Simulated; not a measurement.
# ScF3 (Pm-3m): notebook, part 2 of 2

The steps go on from the part before.

### 5 Projected density of states, r2SCAN+U

input.yaml

```yaml
crystal:
  lattice:
    - [4.01245, 0.0, 0.0]
    - [0.0, 4.01245, 0.0]
    - [0.0, 0.0, 4.01245]
  atoms:
    - { symbol: Sc, position: [0.0, 0.0, 0.0] }
    - { symbol: F, position: [0.0, 0.0, 0.5] }
    - { symbol: F, position: [0.0, 0.5, 0.0] }
    - { symbol: F, position: [0.5, 0.0, 0.0] }
hamiltonian:
  xc: r2scan
  pseudopotentials: { kind: paw }
  hubbard: { sites: [{ species: Sc, l: d, u_eff: 8.0 }] }
kpoints:
  mp_grid: { grid: [7, 7, 7] }
scf:
  occupations: { method: fermi_dirac, width: 0.05 }
  n_extra_bands: 10
output:
  forces: true
  stress: true
  eigenvalues: true
  dos: { projected: true, de: 0.05, nscf_kmesh: { grid: [11, 11, 11] } }
```

Potentials or basis: built-in PAW.

Run with:

```
$ dft run input.yaml --threads 2 --pin off --max-ram 5632MiB --backend cpu --events-out ev --progress --plain --runs-dir out
```

Output:

```text
Warning: RAYON_NUM_THREADS=2 ignored (pool sized by the plan → 2); use --threads N
Sc: projections on atomic orbitals take those of the free atom [Ne] 3s2 3p6 3d1 4s2, of charge +0.00 (hamiltonian.pseudopotentials.projection_atoms); the dataset's partial waves leave at most 3.7e-7 of an orbital's norm unspanned inside its sphere
F: projections on atomic orbitals take those of the free atom [He] 2s2 2p5, of charge +0.00 (hamiltonian.pseudopotentials.projection_atoms); the dataset's partial waves leave at most 1.6e-8 of an orbital's norm unspanned inside its sphere
scf.n_extra_bands = 10 over 16 filled bands (N_el = 32.0): the run solves 26 bands
Engine: dft, aarch64-unknown-linux-gnu
Pseudopotentials: kind: paw
Pseudopotential: Sc, paw, valence charge 11, recommended cutoff 500 eV (meta_gga), Sc.paw
Pseudopotential: F, paw, valence charge 7, recommended cutoff 500 eV (meta_gga), F.paw
Functional definition: r2SCAN
  parameter k0 = 0.174
  parameter k1 = 0.065
  parameter a1 = 4.9479
  exchange = r2scan_x(k0 = k0, k1 = k1, a1 = a1)
  correlation = r2scan_c
Crystal: 4 atoms, lattice volume = 64.599 Å³
Basis set: ecut = 500 eV, 1647 PW (Γ), exchange–correlation on 120×120×120 points (64 copies of the dense FFT grid, shifted against one another)
Bands: 26, of which v1, the nominal top of the filled ones, is band 16 counted from 1 (15 counted from 0)
Symmetry: 48 space group operations
Space group: Pm-3m (ITA 221), of the structure as read, at distance tolerance 4.0e-5 Å
k-points: 20 of 343
Non-local potential: Sc, projectors of the file, l = 0: 3, l = 1: 2, l = 2: 3, l = 3: 1
Non-local potential: F, projectors of the file, l = 0: 2, l = 1: 2, l = 2: 1
PAW form: soft (Blöchl's): semilocal exchange-correlation on the pseudo side does not see the compensation charge
PAW frozen core: Sc, regenerated for the run's functional (the file was generated under x = pbe(κ = 0.804, μ = 0.2195149727645171), c = pbe(β = 0.06672455060314922))
PAW frozen core: F, regenerated for the run's functional (the file was generated under x = pbe(κ = 0.804, μ = 0.2195149727645171), c = pbe(β = 0.06672455060314922))
PAW one-centre angular grid: Sc, 590 points (default); XC on 160 Gauss nodes
PAW one-centre angular grid: F, 302 points (default); XC on 160 Gauss nodes
Initial density: superposition of atomic densities (chi_scale 0.1, normalization cell, long waves of neutral atoms under a Hubbard term (reshape's long-wave potential 0.01 eV rms, cloud 2.27 Å wide))
Initial wavefunctions: pseudopotential atomic-orbital guess
Functional: x = r2scan, c = r2scan; τ floored in thin density (d = 2e-4 eV/Å³)
SCF iter   1: F=—  HF=-4574.476053 eV  |F-HF|=—  |Δ(HF+E_count)|=         —  Δρ=4.14e-2  dr2=1.15e0  dr2_τ=1.77e-1  ethr=3.10e-3  ⟨swp⟩=5.8  Hψ=2356  notcnv=0  defer=9
preconditioner: auto → Resta (q_TF=auto, 2.427 Å⁻¹)  ε∞=2.5  [insulator: Δε(μ)=7.429 eV  Ē_g=18.262 eV  σ=0.050 eV  W_gap=1.00  n_scr=18 (ndim 8)  ℏωp=22.6 eV  f_vac=0.185  D(μ)=0.00/eV (n_scr^D=0)  ε∞_Penn≈2.5]
SCF iter   2: F=—  HF=-4574.450992 eV  |F-HF|=—  |Δ(HF+E_count)|=   2.51e-2  Δρ=2.18e-2  dr2=3.30e-1  dr2_τ=2.34e-2  ethr=3.10e-3  ⟨swp⟩=2.0  Hψ=811  notcnv=0  defer=69
SCF iter   3: F=—  HF=-4574.526589 eV  |F-HF|=—  |Δ(HF+E_count)|=   7.56e-2  Δρ=3.23e-3  dr2=1.47e-2  dr2_τ=1.18e-3  ethr=1.03e-3  ⟨swp⟩=3.1  Hψ=915  notcnv=0  defer=69
SCF iter   4: F=—  HF=-4574.531689 eV  |F-HF|=—  |Δ(HF+E_count)|=   5.10e-3  Δρ=1.97e-3  dr2=1.78e-3  dr2_τ=1.40e-4  ethr=4.61e-5  ⟨swp⟩=2.3  Hψ=770  notcnv=0  defer=69
SCF iter   5: F=—  HF=-4574.533052 eV  |F-HF|=—  |Δ(HF+E_count)|=   1.36e-3  Δρ=1.13e-3  dr2=5.36e-4  dr2_τ=5.75e-5  ethr=5.56e-6  ⟨swp⟩=2.0  Hψ=805  notcnv=0  defer=69
SCF iter   6: F=—  HF=-4574.533371 eV  |F-HF|=—  |Δ(HF+E_count)|=   3.19e-4  Δρ=2.37e-4  dr2=2.72e-5  dr2_τ=1.94e-6  ethr=1.68e-6  ⟨swp⟩=2.0  Hψ=719  notcnv=0  defer=69
SCF iter   7: F=—  HF=-4574.533455 eV  |F-HF|=—  |Δ(HF+E_count)|=   8.34e-5  Δρ=2.96e-5  dr2=4.44e-7  dr2_τ=2.56e-8  ethr=8.51e-8  ⟨swp⟩=2.0  Hψ=726  notcnv=0  defer=69
SCF iter   8: F=-4574.533458 eV  HF=-4574.533458 eV  |F-HF|=4.06e-8  |Δ(HF+E_count)|=   3.06e-6  Δρ=2.21e-6  dr2=3.02e-9  dr2_τ=3.07e-10  ethr=3.13e-10  ⟨swp⟩=9.8  Hψ=2552  notcnv=0
SCF 1 converged in 8 iterations: F = -4574.533458 eV  dr2 = 3.02e-9
NSCF: frozen V_eff on 56 k-points
SCF converged after 8 iterations
Free energy (F): -4574.533458 eV
Harris-Foulkes:  -4574.533458 eV  (|F-HF|=4.06e-8)
Internal energy: -4574.533458 eV  (E = F + TS)
E sigma→0 (E₀):  -4574.533458 eV
Fermi energy:    3.894267 eV
--- Per-component energies (eV) ---
  E_band       = -418.686862
  E_kinetic    = 889.996784
  E_local      = -3373.656739  (includes V_loc(G=0)·N_el)
  E_nonlocal   = 292.012921
  E_hartree    = 1277.706274
  E_xc         = -340.840747
  E_vxc        = -494.827125  (∫ρ·V_xc dr)
  E_hubbard    = 3.189521  (on-site DFT+U / exact-exchange correction)
  E_vhub       = 2.805666  (the Hubbard potential's part of the band-sum identity)
  E_paw        = -1571.345966  (= ΣΔE_a)
  E_vpaw       = -326.077867  (= ΣTr[D̂ρ^β])
  E_aug_tail   = 0.003097  (compensation charges beyond the density's cutoff)
  E_vtau       = 35.643775  (kinetic-family band-sum trace: ∫τ·v_τ [+ j·A + Jᵃ·Aᵃ] dr)
  E_ewald      = -1751.265938
  E_core_change = -0.332666  (= ΣΔE_core)
  E_smearing   = -0.000000  (= −TS)
  E_closure    = 0.000000  (closes the sum)
  Σ components = -4574.533458   (vs F -4574.533458, Δ=0.00e0)
--- Forces (eV/Å), atoms counted from 1 ---
  atom   1  Sc    -0.00000000     0.00000000    -0.00000000
  atom   2  F      0.00000000     0.00000000    -0.00000000
  atom   3  F      0.00000000     0.00000000     0.00000000
  atom   4  F      0.00000000    -0.00000000    -0.00000000
  max |Σ_I F_I| component: 3.78e-29 eV/Å
--- Stress (GPa, compression-positive) ---
        8.029631       0.000000      -0.000000
        0.000000       8.029631       0.000000
        0.000000       0.000000       8.029631
  P = ⅓ Tr σ = 8.0296 GPa (80.296 kbar)
--- Band table (eV; the first three rows and the last of 20) ---
  k-point 0: bands = ["-49.5391", "-27.1210", "-27.1210", "-27.1210", "-21.5873", "-21.0479", "-21.0479", "-2.2283", "-2.2283", "-2.2283", "-0.9503", "-0.9503", "-0.9503", "-0.9239", "-0.9239", "-0.9239", "7.9509", "8.9662", "8.9662", "8.9662", "9.4578", "9.4578", "16.6245", "16.6245", "17.5033", "17.5033"]
  k-point 1: bands = ["-49.5381", "-27.1900", "-27.1203", "-27.1203", "-21.5307", "-21.0486", "-20.9818", "-2.4024", "-2.1957", "-2.1957", "-1.1123", "-0.9983", "-0.9983", "-0.9736", "-0.9304", "-0.9304", "8.2341", "8.9722", "9.0673", "9.0673", "9.4734", "9.7853", "15.2880", "16.8191", "17.5474", "17.5717"]
  k-point 2: bands = ["-49.5339", "-27.3407", "-27.1187", "-27.1187", "-21.4351", "-21.0502", "-20.8066", "-2.8483", "-2.1125", "-2.1125", "-1.4224", "-1.1334", "-1.1334", "-1.0257", "-0.9280", "-0.9280", "8.9794", "8.9856", "9.3067", "9.3067", "9.5089", "10.5071", "13.5835", "17.3035", "17.7916", "17.7916"]
  k-point 19: bands = ["-49.5275", "-27.4509", "-27.4490", "-27.4490", "-20.6669", "-20.6376", "-20.6376", "-3.5342", "-2.9604", "-2.9604", "-2.1872", "-2.1714", "-2.1714", "-0.3937", "-0.3937", "-0.3757", "9.6416", "9.7287", "9.7287", "11.9140", "12.1091", "12.1091", "14.5431", "15.2304", "15.2304", "16.5312"]
Occupation matrices written to <dir>
```

dos.tsv:

```text
# E-E_F[eV]	g_bin_mean(E)[states/eV]	N(E)
# format = dft-dos/2
# fermi_ev = 3.911223
# fermi_mp_grid = 11 11 11
# fermi_mp_shift = 0 0 0
# nscf_kmesh_grid = 11 11 11
# nscf_kmesh_shift = 0 0 0
# g_bin_mean(E): the states in a bin one row spacing wide, centred on E, divided by that spacing. States that the method places at a single energy (under output.dos.method: tetrahedron, those of a tetrahedron whose four corners have one energy) are counted whole in the row whose bin holds that energy (on the edge of two bins, in the lower row). The sum of g_bin_mean over a run of rows, times the row spacing, is the number of states from half a spacing under the first of them to half a spacing over the last (a plain sum, not the trapezoid rule).
-53.950359	0.000000e0	0.000000e0
-53.900359	0.000000e0	0.000000e0
-53.850359	0.000000e0	0.000000e0
-53.800359	0.000000e0	0.000000e0
-53.750359	0.000000e0	0.000000e0
-53.700359	0.000000e0	0.000000e0
[... 1389 lines left out ...]
15.799641	0.000000e0	5.200000e1
15.849641	0.000000e0	5.200000e1
```

Wall time 6.2 s (2 threads of Arm Neoverse V1, shared host); peak memory 0.46 GiB.

Results:

```yaml
Free_energy: -4574.5335 eV
Pressure: 8.0 GPa
Band_gap_on_the_k_mesh: 8.33 eV, indirect (least direct gap 8.87 eV)
```

Levels at points of the mesh, in eV from the valence-band top:
| k point | band 13 | band 14 | band 15 | band 16 | band 17 | band 18 | band 19 | band 20 |
| --- | --- | --- | --- | --- | --- | --- | --- | --- |
| (0.00, 0.00, 0.00) | -0.57 | -0.55 | -0.55 | -0.55 | 8.33 | 9.34 | 9.34 | 9.34 |

States per cell in windows of 1 eV (zero at the valence-band top; states under -7 eV left out):
```
from (eV)  total  F 2p  Sc 3d  Sc 4s  Sc 3p  F 2s  Sc 3s
     -7.0   0.00  0.00   0.00   0.00   0.00  0.00   0.00
     -6.0   0.00  0.00   0.00   0.00   0.00  0.00   0.00
     -5.0   0.00  0.00   0.00   0.00   0.00  0.00   0.00
     -4.0   0.42  0.37   0.02   0.03   0.00  0.00   0.00
     -3.0   3.65  3.21   0.32   0.05   0.03  0.01   0.01
     -2.0   6.55  6.14   0.31   0.01   0.04  0.01   0.00
     -1.0   7.38  7.27   0.08   0.00   0.00  0.00   0.00
      0.0   0.00  0.00   0.00   0.00   0.00  0.00   0.00
      1.0   0.00  0.00   0.00   0.00   0.00  0.00   0.00
      2.0   0.00  0.00   0.00   0.00   0.00  0.00   0.00
      3.0   0.00  0.00   0.00   0.00   0.00  0.00   0.00
      4.0   0.00  0.00   0.00   0.00   0.00  0.00   0.00
      5.0   0.00  0.00   0.00   0.00   0.00  0.00   0.00
      6.0   0.00  0.00   0.00   0.00   0.00  0.00   0.00
      7.0   0.00  0.00   0.00   0.00   0.00  0.00   0.00
```

Eigenvalues of the final occupation matrices:
```
  site  spin  trace               eigenvalues
site 1     1   0.45  0.06 0.06 0.06 0.14 0.14
```

Caveat: odd divisions of the mesh miss points on the zone boundary, where band edges often lie, so the gap on the mesh can be too wide; the PAW data sets come from PBE, with cores solved anew for the run's functional, which leaves a small shift of forces and pressure; the density of states is complete only up to the lowest level of the last band computed. A k mesh can miss the band edges.

### 6 The runs side by side

```tsv
U	gap on the mesh (eV)	pressure (GPa)
Sc d U = 4 eV	8.13	4.5
Sc d U = 5 eV	8.42	5.4
Sc d U = 6 eV	8.40	6.2
Sc d U = 8 eV	8.33	8.0
```

Alike in all rows: task projected density of states; level r2SCAN+U; potentials or basis built-in PAW; no spin polarisation; cell as given; k mesh 7 × 7 × 7; cutoff (eV) 500; smearing fermi-dirac 0.05 eV.

On the cell as given the gap runs from 8.13 eV (r2SCAN+U) to 8.42 eV (r2SCAN+U).

Caveats: odd divisions of the mesh miss points on the zone boundary, where band edges often lie, so the gap on the mesh can be too wide; the PAW data sets come from PBE, with cores solved anew for the run's functional, which leaves a small shift of forces and pressure; the density of states is complete only up to the lowest level of the last band computed.

Total energies depend on the potentials used, so only differences within one code and one set of settings carry meaning.
